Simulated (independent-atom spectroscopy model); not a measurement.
# Microprobe k-ratios of MgCuAs

Material: MgCuAs, density 5.524 g/cm³ (from a cell in the Crystallography Open Database). Simulated microprobe data: single-scattering Monte Carlo (8000 tracks, Dirac elastic cross sections, Joy-Luo stopping), k-ratios against notional pure-element standards, absorption on the way out, no fluorescence or Coster-Kronig feeding. H to Be give no line.

Beam 15 keV at normal incidence, take-off angle 52.5°.

```csv
line,mass share (%),k-ratio,k / mass fraction,escaping fraction,mean depth (nm)
Mg Kα,14.9,0.103,0.69,0.53,320
Cu Kα,39.0,0.385,0.99,0.99,200
As Lα,46.0,0.303,0.66,0.54,320
```

Run: 0.68 s of CPU time on 1 thread of Intel(R) Xeon(R) Processor @ 2.60GHz (shared host), peak memory 0.87 GiB. The time includes the standards where they had not yet been cached.
